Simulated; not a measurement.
## LiTaO3: the gap against volume

LiTaO3, R3c, a = 5.137 Å, c = 13.802 Å. The program: r2SCAN, PAW, 500 eV, Γ-centred 6×6×6 mesh on 10 atoms, Gaussian smearing 0.02 eV; no spin polarisation. Shape and atoms are relaxed at each volume; x = ln(V/V0) with V0 = 10.513 Å³/atom. The gap is read at the mesh points alone.

```tsv
x	gap y (eV)
-0.0619	4.596
-0.0305	4.476
0.0000	4.360
0.0296	4.277
0.0583	?
```

Problem. Fit a straight line to the other rows, give the volume deformation potential of the gap and its pressure coefficient, and predict the missing gap. B0 = 130.9 GPa.

Solution. Means x = -0.01570, y = 4.4272; Σ(Δx)² = 0.004652, ΣΔxΔy = -0.01638; the slope is their ratio. y = 4.3720 − 3.5210 x. The slope is the deformation potential a = dE_g/d ln V = -3.52 eV, and dE_g/dP = −a/B0 = 26.9 meV/GPa. With a term in x² added, the coefficient of x becomes -3.256, 8 % less, which shows how far this figure hangs on the form. At x = 0.0583 the fit asked for gives 4.167 eV. The run gave 4.219 eV, so the fit is 0.052 eV too low, 14 % of the span of the series, against an rms of 0.008 eV on the fitted rows. The row lies outside the fitted range. With a term in x² added, a fit to the same known rows predicts 4.203 eV, so most of the miss is curvature that the known rows already hold.

Spin-orbit coupling is left out, which matters for the bands of heavy elements. Semilocal functionals give gaps under the measured ones; changes of the gap mostly carry over better.

Cost: 5 runs of about 13 core-minutes in all, on Intel Xeon Platinum 8223CL (Skylake/Cascade Lake) (shared hosts).